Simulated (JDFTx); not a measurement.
# CdS (Greenockite) (P6_3mc) in JDFTx: a series of runs

Aim: see how the results for CdS (Greenockite) move with the level of theory and the settings. Levels: PBE, RPBE. Tasks: single point.

Program: JDFTx 1.7.0 (patched build). These are calculated values, not measurements. Logs are shortened: lines on timing, memory, paths and dates and some standing lists are left out, and cuts for length are marked. The log counts tension as positive stress, the text compression.

**Measured values to compare with.**

“Isotope dependence of band-gap energy”, 2008, arxiv:0807.2152 quotes, for a bulk crystal of CdS: band gap 2.5809 ± 0.0002 eV.

The runs below are set against these values where they give the same quantity.

## (1) The crystal as given

It takes space group P6_3mc (No. 186, hexagonal). Conventional cell: a = 4.150 Å, b = 4.150 Å, c = 6.737 Å, α = 90.00°, β = 90.00°, γ = 120.00°. Cd (site symmetry 3m) is surrounded by 4 S at 2.53 to 2.54 Å. Around S (site symmetry 3m) lie 4 Cd at 2.53 to 2.54 Å.

## (2) Single point, PBE

CdS.in reads:

```
include CdS.lattice
coords-type Lattice
include CdS.ionpos

ion-species pseudo/Cd.upf
ion-species pseudo/S.upf
elec-cutoff 51 408
elec-ex-corr gga-PBE
kpoint-folding 7 7 4
elec-smearing Gauss 0.00020212127
elec-n-bands 34
electronic-SCF nIterations 100 energyDiffThreshold 1e-09
electronic-minimize nIterations 30 energyDiffThreshold 1e-7
converge-empty-states yes
forces-output-coords Cartesian

dump-name run.$VAR
dump End Ecomponents EigStats BandEigs Kpoints Forces Stress ElecDensity Dtot KEdensity
```

CdS.lattice reads:

```
lattice \
    7.8423634172    -3.9211817086     0.0000000000 \
    0.0000000000     6.7916859450     0.0000000000 \
    0.0000000000     0.0000000000    12.7310849016
```

CdS.ionpos reads:

```
ion Cd     0.6666666667     0.3333333333     0.5000000000 1
ion Cd     0.3333333333     0.6666666667     0.0000000000 1
ion S      0.6666666667     0.3333333333     0.8750000000 1
ion S      0.3333333333     0.6666666667     0.3750000000 1
```

Potentials or basis: PseudoDojo-SR-PBE-0.5-standard with smoothed tails.

Started as:

```sh
jdftx -c 1 -i CdS.in -o CdS.out
```

The program printed:

```text
*************** JDFTx 1.7.0 (patched build) ***************

Input parsed successfully to the following command list (including defaults):

basis kpoint-dependent
converge-empty-states yes
coords-type Lattice
core-overlap-check vector
coulomb-interaction Periodic
davidson-band-ratio 1.1
dump End Forces ElecDensity KEdensity Dtot BandEigs EigStats Ecomponents Stress Kpoints
dump-name run.$VAR
elec-cutoff 51 408
elec-eigen-algo Davidson
elec-ex-corr gga-PBE
elec-n-bands 34 1
elec-smearing Gauss 0.000202121
electronic-minimize  \
	dirUpdateScheme      FletcherReeves \
	linminMethod         DirUpdateRecommended \
	nIterations          30 \
	history              15 \
	knormThreshold       0 \
	maxThreshold         no \
	energyDiffThreshold  1e-07 \
	nEnergyDiff          2 \
	convergeAll          no \
	alphaTstart          1 \
	alphaTmin            1e-10 \
	updateTestStepSize   yes \
	alphaTreduceFactor   0.1 \
	alphaTincreaseFactor 3 \
	nAlphaAdjustMax      3 \
	wolfeEnergy          0.0001 \
	wolfeGradient        0.9 \
	abortOnFailedStep    no \
	fdTest               no
electronic-scf  \
	nIterations	100 \
	energyDiffThreshold	1e-09 \
	residualThreshold	1e-07 \
	mixFraction	0.5 \
	qMetric	0.8 \
	history	10 \
	nEigSteps	2 \
	eigDiffThreshold	1e-08 \
	mixedVariable	Density \
	qKerker	0.8 \
	qKappa	-1 \
	verbose	no \
	mixFractionMag	1.5
exchange-regularization WignerSeitzTruncated
fluid None
fluid-ex-corr lda-TF lda-PZ
fluid-gummel-loop 10 1.000000e-05
fluid-minimize  \
	dirUpdateScheme      PolakRibiere \
	linminMethod         DirUpdateRecommended \
	nIterations          100 \
	history              15 \
	knormThreshold       0 \
	maxThreshold         no \
	energyDiffThreshold  0 \
	nEnergyDiff          2 \
	convergeAll          no \
	alphaTstart          1 \
	alphaTmin            1e-10 \
	updateTestStepSize   yes \
	alphaTreduceFactor   0.1 \
	alphaTincreaseFactor 3 \
	nAlphaAdjustMax      3 \
	wolfeEnergy          0.0001 \
	wolfeGradient        0.9 \
	abortOnFailedStep    no \
	fdTest               no
fluid-solvent H2O 55.338 ScalarEOS \
	epsBulk 78.4 \
	pMol 0.92466 \
	epsInf 1.77 \
	Pvap 1.06736e-10 \
	sigmaBulk 4.62e-05 \
	Rvdw 2.61727 \
	Res 1.42 \
	tauNuc 343133 \
	poleEl 15 7 1
forces-output-coords Cartesian
ion Cd   0.666666666700000   0.333333333300000   0.500000000000000 1
ion Cd   0.333333333300000   0.666666666700000   0.000000000000000 1
ion S   0.666666666700000   0.333333333300000   0.875000000000000 1
ion S   0.333333333300000   0.666666666700000   0.375000000000000 1
ion-species pseudo/Cd.upf
ion-species pseudo/S.upf
ion-width 0
ionic-minimize  \
	dirUpdateScheme      L-BFGS \
	linminMethod         DirUpdateRecommended \
	nIterations          0 \
	history              15 \
	knormThreshold       0.0001 \
	maxThreshold         no \
	energyDiffThreshold  1e-06 \
	nEnergyDiff          2 \
	convergeAll          no \
	alphaTstart          1 \
	alphaTmin            1e-10 \
	updateTestStepSize   yes \
	alphaTreduceFactor   0.1 \
	alphaTincreaseFactor 3 \
	nAlphaAdjustMax      3 \
	wolfeEnergy          0.0001 \
	wolfeGradient        0.9 \
	abortOnFailedStep    no \
	fdTest               no
kpoint   0.000000000000   0.000000000000   0.000000000000  1.00000000000000
kpoint-folding 7 7 4
latt-move-scale 1 1 1
latt-scale 1 1 1
lattice  \
	   7.842363417200000   -3.921181708600000    0.000000000000000  \
	   0.000000000000000    6.791685945000000    0.000000000000000  \
	   0.000000000000000    0.000000000000000   12.731084901599999
lattice-minimize  \
	dirUpdateScheme      L-BFGS \
	linminMethod         DirUpdateRecommended \
	nIterations          0 \
	history              15 \
	knormThreshold       0 \
	maxThreshold         no \
	energyDiffThreshold  1e-06 \
	nEnergyDiff          2 \
	convergeAll          no \
	alphaTstart          1 \
	alphaTmin            1e-10 \
	updateTestStepSize   yes \
	alphaTreduceFactor   0.1 \
	alphaTincreaseFactor 3 \
	nAlphaAdjustMax      3 \
	wolfeEnergy          0.0001 \
	wolfeGradient        0.9 \
	abortOnFailedStep    no \
	fdTest               no
lcao-params -1 1e-06 0.000202121
pcm-variant GLSSA13
perturb-minimize  \
	nIterations            0 \
	algorithm              MINRES \
	residualTol            0.0001 \
	residualDiffThreshold  0.0001 \
	CGBypass               no \
	recomputeResidual      no
spintype no-spin
subspace-rotation-factor 1 yes
symmetries automatic
symmetry-threshold 0.0001

---------- Setting up symmetries ----------

Found 24 point-group symmetries of the bravais lattice
Found 12 space-group symmetries with basis
Applied RMS atom displacement 4.52779e-10 bohrs to make symmetries exact.

---------- Initializing the Grid ----------
R =
[      7.84236     -3.92118            0  ]
[            0      6.79169            0  ]
[            0            0      12.7311  ]
unit cell volume = 678.094
G =
[   0.801185   0.462564         -0  ]
[          0   0.925129          0  ]
[          0         -0   0.493531  ]
Minimum fftbox size, Smin = [  72  72  116  ]
Chosen fftbox size, S = [  72  72  120  ]

---------- Initializing tighter grid for wavefunction operations ----------
R =
[      7.84236     -3.92118            0  ]
[            0      6.79169            0  ]
[            0            0      12.7311  ]
unit cell volume = 678.094
G =
[   0.801185   0.462564         -0  ]
[          0   0.925129          0  ]
[          0         -0   0.493531  ]
Minimum fftbox size, Smin = [  52  52  84  ]
Chosen fftbox size, S = [  54  54  84  ]

---------- Exchange Correlation functional ----------
Initalized PBE GGA exchange.
Initalized PBE GGA correlation.

---------- Setting up pseudopotentials ----------
Width of ionic core gaussian charges (only for fluid interactions / plotting) set to 0

Reading pseudopotential file 'pseudo/Cd.upf':
  'Cd' pseudopotential, 'PBE' functional
  Generated using ONCVPSP code by D. R. Hamann
  20 valence electrons, 4 orbitals, 6 projectors, 1001 radial grid points, with lMax = 2
    4S    l: 0   occupation:  2.0   eigenvalue: -3.892418
    4P    l: 1   occupation:  6.0   eigenvalue: -2.461010
    4D    l: 2   occupation: 10.0   eigenvalue: -0.431183
    5S    l: 0   occupation:  2.0   eigenvalue: -0.207991
  Core radius for overlap checks: 1.32 bohrs.

Reading pseudopotential file 'pseudo/S.upf':
  'S' pseudopotential, 'PBE' functional
  Generated using ONCVPSP code by D. R. Hamann
  6 valence electrons, 2 orbitals, 6 projectors, 1001 radial grid points, with lMax = 2
    3S    l: 0   occupation:  2.0   eigenvalue: -0.634163
    3P    l: 1   occupation:  4.0   eigenvalue: -0.257567
  Core radius for overlap checks: 1.43 bohrs.

Initialized 2 species with 4 total atoms.

Folded 1 k-points by 7x7x4 to 196 k-points.

---------- Setting up k-points, bands, fillings ----------
Adding inversion symmetry to k-mesh for non-inversion-symmetric unit cell.
Reduced to 24 k-points under symmetry.
Computing the number of bands and number of electrons
Calculating initial fillings.
nElectrons:  52.000000   nBands: 34   nStates: 24

----- Setting up reduced wavefunction bases (one per k-point) -----
average nbasis = 11796.403 , ideal nbasis = 11796.121

---------- Setting up ewald sum ----------
Optimum gaussian width for ewald sums = 2.781827 bohr.
Real space sum over 1089 unit cells with max indices [  5  5  4  ]
Reciprocal space sum over 2873 terms with max indices [  6  6  8  ]

---------- Allocating electronic variables ----------
Initializing wave functions:  linear combination of atomic orbitals
Note: number of bands (34) exceeds available atomic orbitals (28)
Cd pseudo-atom occupations:   s ( 2 2 )  p ( 6 )  d ( 10 )
S pseudo-atom occupations:   s ( 2 )  p ( 4 )
	FillingsUpdate:  mu: +0.339059995  nElectrons: 52.000000
LCAOMinimize: Iter:   0  F: -356.3012404970629063  |grad|_K:  2.797e-03  alpha:  1.000e+00
	FillingsUpdate:  mu: +0.292985064  nElectrons: 52.000000
LCAOMinimize: Iter:   1  F: -356.3700749417912448  |grad|_K:  3.540e-05  alpha:  6.051e-01  linmin:  2.427e-02  cgtest: -1.005e-01
	FillingsUpdate:  mu: +0.292785940  nElectrons: 52.000000
LCAOMinimize: Iter:   2  F: -356.3700902491060560  |grad|_K:  4.513e-06  alpha:  8.915e-01  linmin:  5.791e-03  cgtest:  5.754e-02
	FillingsUpdate:  mu: +0.292862064  nElectrons: 52.000000
LCAOMinimize: Iter:   3  F: -356.3700904256065769  |grad|_K:  6.518e-07  alpha:  6.269e-01  linmin: -7.979e-06  cgtest:  2.611e-02
	FillingsUpdate:  mu: +0.292862130  nElectrons: 52.000000
LCAOMinimize: Iter:   4  F: -356.3700904308392410  |grad|_K:  2.943e-08  alpha:  8.875e-01  linmin: -3.571e-03  cgtest:  1.733e-02
LCAOMinimize: Converged (|Delta F|<1.000000e-06 for 2 iters).

-------- Electronic minimization -----------
Will mix electronic density at each iteration.
	FillingsUpdate:  mu: +0.292862130  nElectrons: 52.000000
	FillingsUpdate:  mu: +0.283993740  nElectrons: 52.000000
SCF: Cycle:  0   F: -356.498026236117539   dF: -1.279e-01   |Residual|: 1.807e-01   |deigs|: 1.076e-01
	FillingsUpdate:  mu: +0.258436803  nElectrons: 52.000000
SCF: Cycle:  1   F: -356.553416632552171   dF: -5.539e-02   |Residual|: 5.336e-02   |deigs|: 2.019e-02
	FillingsUpdate:  mu: +0.250848066  nElectrons: 52.000000
SCF: Cycle:  2   F: -356.556547416063609   dF: -3.131e-03   |Residual|: 1.399e-02   |deigs|: 3.674e-03
	FillingsUpdate:  mu: +0.251269099  nElectrons: 52.000000
SCF: Cycle:  3   F: -356.556624975963814   dF: -7.756e-05   |Residual|: 4.946e-03   |deigs|: 8.963e-04
	FillingsUpdate:  mu: +0.251675723  nElectrons: 52.000000
SCF: Cycle:  4   F: -356.556639130594704   dF: -1.415e-05   |Residual|: 9.307e-04   |deigs|: 8.362e-04
	FillingsUpdate:  mu: +0.251727745  nElectrons: 52.000000
SCF: Cycle:  5   F: -356.556643055790346   dF: -3.925e-06   |Residual|: 4.843e-04   |deigs|: 5.524e-05
	FillingsUpdate:  mu: +0.251828725  nElectrons: 52.000000
SCF: Cycle:  6   F: -356.556645019184430   dF: -1.963e-06   |Residual|: 1.879e-04   |deigs|: 7.799e-05
	FillingsUpdate:  mu: +0.251819098  nElectrons: 52.000000
SCF: Cycle:  7   F: -356.556645983126543   dF: -9.639e-07   |Residual|: 7.346e-05   |deigs|: 3.676e-05
	FillingsUpdate:  mu: +0.251818090  nElectrons: 52.000000
SCF: Cycle:  8   F: -356.556646479482197   dF: -4.964e-07   |Residual|: 5.501e-05   |deigs|: 2.209e-05
	FillingsUpdate:  mu: +0.251822191  nElectrons: 52.000000
SCF: Cycle:  9   F: -356.556646754859571   dF: -2.754e-07   |Residual|: 2.883e-05   |deigs|: 2.231e-05
	FillingsUpdate:  mu: +0.251824292  nElectrons: 52.000000
SCF: Cycle: 10   F: -356.556646896760640   dF: -1.419e-07   |Residual|: 1.016e-05   |deigs|: 2.293e-05
	FillingsUpdate:  mu: +0.251826313  nElectrons: 52.000000
SCF: Cycle: 11   F: -356.556646970797715   dF: -7.404e-08   |Residual|: 6.864e-06   |deigs|: 2.042e-05
	FillingsUpdate:  mu: +0.251825620  nElectrons: 52.000000
SCF: Cycle: 12   F: -356.556647011928590   dF: -4.113e-08   |Residual|: 5.751e-06   |deigs|: 2.034e-05
	FillingsUpdate:  mu: +0.251825575  nElectrons: 52.000000
SCF: Cycle: 13   F: -356.556647029863711   dF: -1.794e-08   |Residual|: 8.478e-06   |deigs|: 1.821e-05
	FillingsUpdate:  mu: +0.251825565  nElectrons: 52.000000
SCF: Cycle: 14   F: -356.556647039950576   dF: -1.009e-08   |Residual|: 1.035e-05   |deigs|: 1.721e-05
	FillingsUpdate:  mu: +0.251825531  nElectrons: 52.000000
SCF: Cycle: 15   F: -356.556647044023975   dF: -4.073e-09   |Residual|: 1.197e-05   |deigs|: 1.570e-05
	FillingsUpdate:  mu: +0.251825547  nElectrons: 52.000000
SCF: Cycle: 16   F: -356.556647046024977   dF: -2.001e-09   |Residual|: 1.244e-05   |deigs|: 1.456e-05
	FillingsUpdate:  mu: +0.251825630  nElectrons: 52.000000
SCF: Cycle: 17   F: -356.556647046854607   dF: -8.296e-10   |Residual|: 1.246e-05   |deigs|: 1.311e-05
	FillingsUpdate:  mu: +0.251825830  nElectrons: 52.000000
SCF: Cycle: 18   F: -356.556647047304295   dF: -4.497e-10   |Residual|: 1.074e-05   |deigs|: 1.227e-05
SCF: Converged (|Delta E|<1.000000e-09 for 2 iters).

Setting wave functions to eigenvectors of Hamiltonian
Converging empty states (this may take a while): |deigs|: 9.490e-05

# Stress tensor in Cartesian coordinates [Eh/a0^3]:
[ -6.32654e-05            0            0  ]
[            0 -6.32654e-05            0  ]
[            0            0 -8.50687e-05  ]

# Ionic positions in lattice coordinates:
ion Cd   0.666666666666667   0.333333333333333   0.500000000000000 1
ion Cd   0.333333333333333   0.666666666666667   0.000000000000000 1
ion S   0.666666666666667   0.333333333333333   0.875000000000000 1
ion S   0.333333333333333   0.666666666666667   0.375000000000000 1

# Forces in Cartesian coordinates:
force Cd   0.000000000000000  -0.000000000000000  -0.001333164906238 1
force Cd   0.000000000000000   0.000000000000000  -0.001333164906238 1
force S   0.000000000000000   0.000000000000000   0.001327823858836 1
force S  -0.000000000000000  -0.000000000000000   0.001327823858836 1

# Energy components:
   Eewald =     -197.7992659728130036
       EH =      131.0882260769133438
     Eloc =     -393.5487998373781693
      Enl =       11.4831075225961925
      Exc =      -54.7717698586779136
 Exc_core =       16.2136268680653011
       KE =      130.7782281539899145
-------------------------------------
     Etot =     -356.5566470473042955
       TS =        0.0000000000000004
-------------------------------------
        F =     -356.5566470473042955

IonicMinimize: Iter:   0  F: -356.556647047304295  |grad|_K:  7.682e-04
IonicMinimize: None of the convergence criteria satisfied after 0 iterations.

#--- Lowdin population analysis ---
# oxidation-state Cd +1.271 +1.271
# oxidation-state S -1.085 -1.085

Dumping 'run.eigStats' ...
	eMin: -3.473789 at state 0 ( [ +0.000000 +0.000000 +0.000000 ] spin 0 )
	HOMO: +0.249913 at state 0 ( [ +0.000000 +0.000000 +0.000000 ] spin 0 )
	mu  : +0.251829
	LUMO: +0.293863 at state 0 ( [ +0.000000 +0.000000 +0.000000 ] spin 0 )
	eMax: +0.607909 at state 9 ( [ +0.000000 +0.428571 +0.000000 ] spin 0 )
	HOMO-LUMO gap: +0.043951
	Optical gap  : +0.043951 at state 0 ( [ +0.000000 +0.000000 +0.000000 ] spin 0 )
Done!
[note: mu as printed may lie anywhere between the filled and the empty levels]
```

It took 11 min on 1 thread of Intel Xeon Platinum 8259CL at 2.50GHz (Skylake/Cascade Lake), shared host; peak memory 0.57 GiB.

What came out:

| Item | Value |
| --- | --- |
| Free energy | -9702.4006 eV |
| Pressure | 2.1 GPa |
| Largest force | 0.069 eV/Å |
| Band gap on the k mesh | 1.20 eV, direct |
| Loewdin charges | Cd +1.27; S -1.08 e |

Forces on the atoms (eV/Å):
```
Cd   0.000  0.000 -0.069
Cd   0.000  0.000 -0.069
S    0.000  0.000  0.068
S    0.000  0.000  0.068
```

Stress tensor (GPa, compression positive):
```
1.86 0.00 0.00
0.00 1.86 0.00
0.00 0.00 2.50
```

Levels at points of the mesh, in eV from the valence-band top:
```
           k point  band 22  band 23  band 24  band 25  band 26  band 27  band 28  band 29  band 30  band 31
(0.00, 0.00, 0.00)    -0.75    -0.75    -0.04     0.00     0.00     1.20     2.79     6.47     6.47     6.79
(0.00, 0.00, 0.50)    -2.45    -0.39    -0.39    -0.39    -0.39     2.84     2.84     6.18     6.18     6.81
```

Caveat: the atomic charges don't sum to the cell's charge.

[end of part 1 of 2]
